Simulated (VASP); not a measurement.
Crystal: NbTe2.

```
Te Nb
1.0
     3.72046    0.00000    0.00000
    -1.86023    3.22202    0.00000
     0.00000    0.00000    7.14827
Te Nb
2 1
Direct
  0.33333 0.66667 0.25437
  0.66667 0.33333 0.74563
  0.00000 0.00000 0.00000
```

Measurements of this composition are mostly on another form, of space group No. 12.

* Program: VASP 6.6.1
* Task: relaxation of cell and atoms
* Functional: LDA
* Potentials or basis: VASP PAW LDA potentials, release 64 (Te, Nb_sv)
* Cutoff: 600 eV
* k mesh: 8 × 8 × 4
* Occupations: fermi-dirac, width 0.05 eV
* Spin: no spin polarisation

At the start: pressure -5.1 GPa; volume 28.56 Å³/atom.

Q: Where does the relaxation end?

A: Over 23 steps the energy falls by 52.9 meV/atom and the volume is 24.79 Å³/atom (-13.2 %); space group P-3m1 (No. 164, to 0.05 Å).

The path:
```tsv
step	energy change (eV)	largest force (eV/Å)	pressure (GPa)	volume (Å³)
1	0.0000	0.2933	-5.09	85.69
2	0.0510	1.6134	7.77	74.91
3	-0.0885	0.4727	-0.19	80.67
4	-0.1097	0.3025	-0.24	79.67
5	-0.1174	0.1370	-0.20	78.71
6	-0.1174	0.1206	-0.20	78.62
7	-0.1242	0.1478	0.05	77.95
8	-0.1397	0.2303	0.93	75.97
9	-0.1350	0.3677	3.34	72.01
10	-0.1438	0.3203	2.03	74.16
11	-0.1455	0.2977	1.92	74.12
12	-0.1500	0.2315	1.63	74.00
13	-0.1557	0.1010	1.05	73.74
14	-0.1540	0.1623	0.03	73.21
15	-0.1572	0.0081	0.66	73.54
16	-0.1572	0.0057	0.60	73.51
17	-0.1576	0.0076	0.50	73.66
18	-0.1585	0.0144	0.20	74.11
19	-0.1581	0.0295	-0.37	75.01
20	-0.1587	0.0198	-0.03	74.43
21	-0.1587	0.0196	-0.04	74.41
22	-0.1586	0.0168	0.10	74.26
23	-0.1587	0.0185	0.04	74.37
```

Final structure:
```yaml
crystal:
  lattice:
    - [3.60523, 0.00000, 0.00000]
    - [-1.80261, 3.12222, 0.00000]
    - [0.00000, 0.00000, 6.60687]
  atoms:
    - { symbol: Te, position: [0.33333, 0.66667, 0.27576] }
    - { symbol: Te, position: [0.66667, 0.33333, 0.72424] }
    - { symbol: Nb, position: [0.00000, 0.00000, 0.00000] }
```

The LDA cell relaxation behind this (3 atoms in its input) took 12 min of wall time on one MPI rank of Intel Xeon 6975P-C (Granite Rapids). Command: `mpirun -np 1 vasp_std > vasp.out`. The host was shared with other jobs, which can slow a run.
